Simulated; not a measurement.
## KAlH4 — experiment and calculation at the nuclei

**What was measured.**

“On the Use of Solomon Echoes in 27Al NMR Studies of Complex Aluminium Hydrides”, 2023, pmc:10784626 reports or quotes, for a powder: |C_Q| of Al-27 1.30 ± 0.02 MHz; η at Al 0.64 ± 0.02; |C_Q| of 39K 0.562 MHz; η at K 0.74. On the |C_Q| of Al-27: sign not determined. On the |C_Q| of 39K: literature value quoted for comparison; sign omitted. On the η at K: literature value quoted for comparison.

Cell of run 1: an entry of the Crystallography Open Database (COD; perhaps a calculated or model structure).

Space group Pnma (No. 62); a = 9.0090, b = 5.7670, c = 7.3990 Å.

```
site  Wyckoff  site symmetry       x       y       z
   K       4c            .m.  0.1778  0.2500  0.1621
  Al       4c            .m.  0.5663  0.2500  0.8184
  H9       8d              1  0.4194  0.9810  0.3127
 H17       4c            .m.  0.7055  0.2500  0.9623
 H21       4c            .m.  0.4034  0.2500  0.9184
```

One atom of each set is listed.

All runs are DFT with the program (plane waves and PAW, scalar-relativistic unless spin–orbit coupling is named, Γ-centred meshes, Fermi–Dirac smearing) in this cell.

Run 1: PBE, atoms as given; 420 eV, 3×5×4 k-points, smearing 0.02 eV.
Run 2: PBE, atoms relaxed; 420 eV, 3×5×4 k-points, smearing 0.02 eV.
Run 3: r2SCAN, at the relaxed atoms; 500 eV, 3×5×4 k-points, smearing 0.02 eV.

Relaxed positions (PBE, cell held):

K (0.1784, 0.2500, 0.1611)
Al (0.5658, 0.2500, 0.8203)
H9 (0.4203, 0.9793, 0.3099)
H17 (0.7038, 0.2500, 0.9633)
H21 (0.4043, 0.2500, 0.9201)

Al-27: I = 5/2, Q = 146.6 mb; 39K: I = 3/2, Q = 60.30 mb (Pyykkö 2018). C_Q = eQV_zz/h.

Question: What do the runs give for these quantities, and how close do they come?

Answer: 

```tsv
quantity	unit	measured	run 1	run 2	run 3
|C_Q| of Al-27	MHz	1.3	1.74	1.75	1.68
η at Al	–	0.64	0.40	0.48	0.46
|C_Q| of 39K	MHz	0.562	0.782	0.810	0.909
η at K	–	0.74	0.78	0.75	0.79
```

For the |C_Q| of Al-27, the closest is run 3 (+29 %), the farthest run 2 (+35 %). For the η at Al, the closest is run 2 (-0.16), the farthest run 1 (-0.24). For the |C_Q| of 39K, the closest is run 1 (+39 %), the farthest run 3 (+62 %). For the η at K, the closest is run 2 (+0.01), the farthest run 3 (+0.05). Runs 1 and 2 differ in the positions of the atoms alone.

The runs hold the atoms at rest, while the measurements include thermal motion.

With these PAW files V_zz is typically within 2 to 3 % of all-electron values, but misses above 10 % occur on Al.

Time and hardware: 3 timed runs behind this (inputs of 24 atoms) needed 36 to 83 s of wall time each, on one thread of Arm Neoverse V1. Launch command: `dft run input.yaml --threads 1 --pin off --max-ram 2560MiB --backend cpu --events-out ev --progress --plain --runs-dir out`. The hosts were shared with other jobs. The program was a development build.
